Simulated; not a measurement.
Input and command of a calculation (plane waves; scalar-relativistic PAW potentials unless the input names others):

```yaml
crystal:
  lattice:
    - [0.0, 1.940945, 2.0941775]
    - [1.940945, 0.0, 2.0941775]
    - [1.940945, 1.940945, 0.0]
  atoms:
    - { symbol: Ag, position: [0.0, 0.0, 0.0] }
basis:
  ecutwfc: 420
kpoints:
  mp_grid: { grid: [20, 19, 21] }
hamiltonian:
  xc: pbesol
scf:
  occupations: { method: gaussian, width: 0.15 }
  max_iter: 100
output:
  forces: true
  eigenvalues: true
  stress: true
```

```bash
dft run input.yaml --threads 1 --pin off --max-ram 2560MiB --backend cpu --events-out ev --progress --plain --runs-dir out
```

Abridged log:
```
Pseudopotentials: kind: paw
Pseudopotential: Ag, paw, valence charge 19, recommended cutoff 420 eV (normal)
Functional definition: PBEsol
Crystal: 1 atom, lattice volume = 15.779 Å³
Basis set: ecut = 420 eV, 315 PW (Γ), exchange–correlation on 40×40×40 points (8 copies of the dense FFT grid, shifted against one another)
Bands: 14, of which v1, the nominal top of the filled ones, is band 10 counted from 1 (9 counted from 0)
Symmetry: 2 space group operations
k-points: 3991 of 7980
Initial density: superposition of atomic densities (neutral atoms: chi_scale 0, normalization atom), corrected by the library's trained network
Initial wavefunctions: pseudopotential atomic-orbital guess
Functional: x = pbesol(κ = 0.804, μ = 0.12345679), c = pbesol(β = 0.046)
SCF iter   1: F=—  HF=-7522.224148 eV  |F-HF|=—  |Δ(HF+E_count)|=         —  Δρ=1.04e-2  dr2=1.55e-2  ethr=1.77e-3  ⟨swp⟩=4.3  Hψ=271814  notcnv=0
SCF iter   2: F=—  HF=-7522.219558 eV  |F-HF|=—  |Δ(HF+E_count)|=   4.59e-3  Δρ=3.09e-3  dr2=1.41e-3  ethr=8.17e-5  ⟨swp⟩=1.4  Hψ=93926  notcnv=0
SCF iter   3: F=—  HF=-7522.219143 eV  |F-HF|=—  |Δ(HF+E_count)|=   4.15e-4  Δρ=9.15e-4  dr2=4.18e-5  ethr=7.45e-6  ⟨swp⟩=2.1  Hψ=73137  notcnv=0
SCF iter   4: F=—  HF=-7522.219139 eV  |F-HF|=—  |Δ(HF+E_count)|=   3.85e-6  Δρ=1.19e-4  dr2=6.54e-7  ethr=2.20e-7  ⟨swp⟩=2.0  Hψ=91535  notcnv=0
SCF iter   5: F=-7522.219139 eV  HF=-7522.219139 eV  |F-HF|=1.79e-8  |Δ(HF+E_count)|=   4.11e-7  Δρ=1.50e-5  dr2=2.57e-8  ethr=3.44e-9  ⟨swp⟩=2.9  Hψ=91844  notcnv=0
SCF iter   6: F=-7522.219139 eV  HF=-7522.219139 eV  |F-HF|=1.27e-11  |Δ(HF+E_count)|=   4.83e-9  Δρ=4.31e-7  dr2=1.89e-11  ethr=1.35e-10  ⟨swp⟩=2.9  Hψ=191541  notcnv=0
SCF 1 converged in 6 iterations: F = -7522.219139 eV  dr2 = 1.89e-11
SCF converged after 6 iterations
Free energy (F): -7522.219139 eV
Harris-Foulkes:  -7522.219139 eV  (|F-HF|=1.27e-11)
Internal energy: -7522.216166 eV  (E = F + TS)
E sigma→0 (E₀):  -7522.217653 eV
Entropy (-TS):   -0.002973 eV (-2.973 meV/atom)
Fermi energy:    19.060157 eV
--- Forces (eV/Å), atoms counted from 1 ---
  atom   1  Ag     0.00000000     0.00000000     0.00000000
--- Stress (GPa, compression-positive) ---
        9.306613       0.044612       0.243438
        0.044612       9.287697      -0.017017
        0.243438      -0.017017       4.695430
  P = ⅓ Tr σ = 7.7632 GPa (77.632 kbar)
```

**Question.** What should be changed?

**Answer.** The fault is a mesh that breaks the symmetry (kpoints.mp_grid.grid: [20, 20, 20] → [20, 19, 21], the first being the value of the sound run). Setting it back cures it. The log, from which this was withheld above, says: «Warning: crystal.symmetry: narrowed to the stabiliser of the k-point mesh — unitary ops 16 → 2; excluded 14 operations that carry a point of the 20×19×21 mesh (shift [0, 0, 0]) off the mesh (the run samples exactly the mesh kpoints.mp_grid names, as under crystal.symmetry.detect: false, and its converged state has the mesh's symmetry, not the crystal's; ε∞ …» The run converged all the same, with an energy at zero smearing 1.04 meV/atom above the reference's, pressure 7.76 GPa, largest force 0.000 eV/Å, no gap on the mesh, so convergence alone doesn't show that an input is right. A reference run from the same start on usual settings converged with pressure 7.84 GPa, largest force 0.000 eV/Å, no gap on the mesh.

Time: 23 s on 1 thread of AMD EPYC 9R14 (Zen 4), on a shared host, peak memory 1.1 GiB.